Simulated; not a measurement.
**Does relaxation matter for the field gradients of TeO2?**

Start: a COD entry.

Space group P4_12_12 (No. 92); a = 4.7960, c = 7.6260 Å.

| site | Wyckoff | site symmetry | x | y | z |
| --- | --- | --- | --- | --- | --- |
| Te | 4a | ..2 | 0.0200 | 0.0200 | 0.0000 |
| O | 8b | 1 | 0.1420 | 0.2680 | 0.1820 |

One atom of each set is listed.

Level of theory: DFT, PBE, plane waves and PAW, scalar-relativistic, 420 eV cutoff, Γ-centred 5×5×3 k-points, Fermi–Dirac smearing 0.02 eV.

The largest force at the start is 0.74 eV/Å. Relaxing the ions at fixed cell moves them by 0.098 Å at most (atom 8, O) and 0.080 Å rms. End positions:

Te (0.0197, 0.0197, 0.0000)
O (0.1363, 0.2538, 0.1905)

```tsv
site	moved (Å)	first shell before	first shell after	V_zz before (10²¹ V/m²)	η before
Te	0.002	4 O at 1.92–2.09 Å	4 O at 1.92–2.13 Å	-43.2	0.22
O	0.098	2 Te at 1.92–2.09 Å, angle 141°	2 Te at 1.92–2.13 Å, angle 137°	12.91	0.42
```

Question: How do the gradients change?

Answer: 

```json
{"site": "Te", "V_zz after": "-42.6", "η after": "0.31", "change of V_zz": "+0.60"}
{"site": "O", "V_zz after": "12.24", "η after": "0.50", "change of V_zz": "-0.67"}
```

The largest change of V_zz is on O, from 12.91 to 12.24. The whole tensor moves most on Te, by 2.29 along its most changed direction. In per cent, |V_zz| changes by -1 on Te, -5 on O (all sites that start above 0.5).

Without spin–orbit coupling the gradients at and beside Te can be off by some per cent, at some sites by more.
Before: At this cell the principal stresses reach 5 GPa in size with PBE, which can matter for small gradients.

Of two timed runs behind this (inputs of 12 atoms), the shorter took 18 s of wall time and the longer 41 s, on one thread of Arm Neoverse V2. Launch command: `dft run input.yaml --threads 1 --pin off --max-ram 2560MiB --backend cpu --events-out ev --progress --plain --runs-dir out`. The hosts were shared with other jobs. The program was a development build.
